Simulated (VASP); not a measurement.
Write the native input for VASP 6.6.1 that does the following.

```yaml
Task: single point
Functional: PBE
Potentials_or_basis: VASP PAW PBE potentials, release 64 (Ba_sv, O)
Cutoff: 520 eV
k_mesh: 6 × 6 × 7
Occupations: fermi-dirac, width 0.05 eV
Spin: no spin polarisation
Further_INCAR_settings: ALGO = Normal; EDIFF = 1e-07; NBANDS = 24
```

The structure of BaO lies in POSCAR:

```
BaO
1.0
    4.7592170000      0.0000000000      0.0000000000
    0.0000000000      4.7592170000      0.0000000000
    0.0000000000      0.0000000000      3.9513570000
Ba O
2 2
Direct
    0.5095570000     -0.0003670000      0.7237590000
   -0.0127440000      0.4954270000      0.2586630000
   -0.0091140000     -0.0026240000      0.0037850000
    0.5029280000      0.4942840000     -0.0055020000
```

The cell comes from a database or a generator and needn't be the stable form of this composition.

The cell isn't the ideal one: atoms moved at random, drawn with an rms of 0.05 Å.

The input as run:

INCAR

```
SYSTEM = BaO
PREC = Accurate
ENCUT = 520
EDIFF = 1E-7
ISMEAR = -1
SIGMA = 0.05
LREAL = .FALSE.
LASPH = .TRUE.
NELM = 80
ALGO = Normal
ISIF = 2
LWAVE = .FALSE.
LCHARG = .TRUE.
GGA = PE
LELF = .TRUE.
LVHAR = .TRUE.
NBANDS = 24
```

KPOINTS

```
Automatic mesh
0
G
  6 6 7
  0 0 0
```

Potentials or basis: VASP PAW PBE potentials, release 64 (Ba_sv, O).

Command:

```sh
$ cat potpaw_PBE.64/Ba_sv/POTCAR potpaw_PBE.64/O/POTCAR > POTCAR
$ mpirun -np 1 vasp_std > vasp.out
```

It gave:

- Pressure: 0.8 GPa
- Largest force: 0.500 eV/Å
- Band gap on the k mesh: 2.73 eV, indirect (least direct gap 2.79 eV)

Caveat: spin-orbit coupling is left out, which moves the levels of the heavy elements; an odd mesh through Γ misses points on the zone boundary, where band edges often lie.

It took 2.7 min on 1 thread of Intel(R) Xeon(R) 6975P-C (Granite Rapids), with other jobs on the host, peak memory 0.34 GiB.
